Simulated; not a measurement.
# ZnS: the gap under strain

ZnS, P6_3mc, a = 3.807 Å, c = 6.245 Å. The compound has several low-lying forms, and this is one of them. The program: r2SCAN, PAW, 500 eV, Γ-centred 6×6×4 mesh on 4 atoms, Gaussian smearing 0.02 eV; no spin polarisation. Series: equal strain along all axes, cell held, atoms relaxed; x is the strain in per cent. The gap is sought over the whole zone.

```
x (%) gap y (eV)
 -3.0           ?
 -2.0       3.069
 -1.0       2.922
  0.0       2.777
  1.0       2.636
  2.0       2.499
  3.0       2.367
```

Task: Fit y = E0 + c1 x + c2 x² to the other rows, give the deformation potential for this strain, and predict the missing gap.

Result: Least squares on the rows shown. y = 2.7769 − 0.14248 x + 0.0019107 x². The deformation potential is 100 c1 = -14.25 eV per unit strain of each axis, or a third of that, -4.75 eV, as the usual dE_g/d ln V. At x = -3.0 the fit asked for gives 3.222 eV. The run gave 3.220 eV, so the fit is 0.002 eV too high, a small miss on the scale of the series.

Semilocal functionals give gaps under the measured ones; changes of the gap mostly carry over better.

Timing: 14 of the runs behind this (inputs of 4 atoms) took 10 to 27 s of wall time each (median 18 s), on one thread of Arm Neoverse V1 or Intel Xeon Platinum 8259CL (Skylake/Cascade Lake). The hosts were shared with other jobs. The program was a development build.
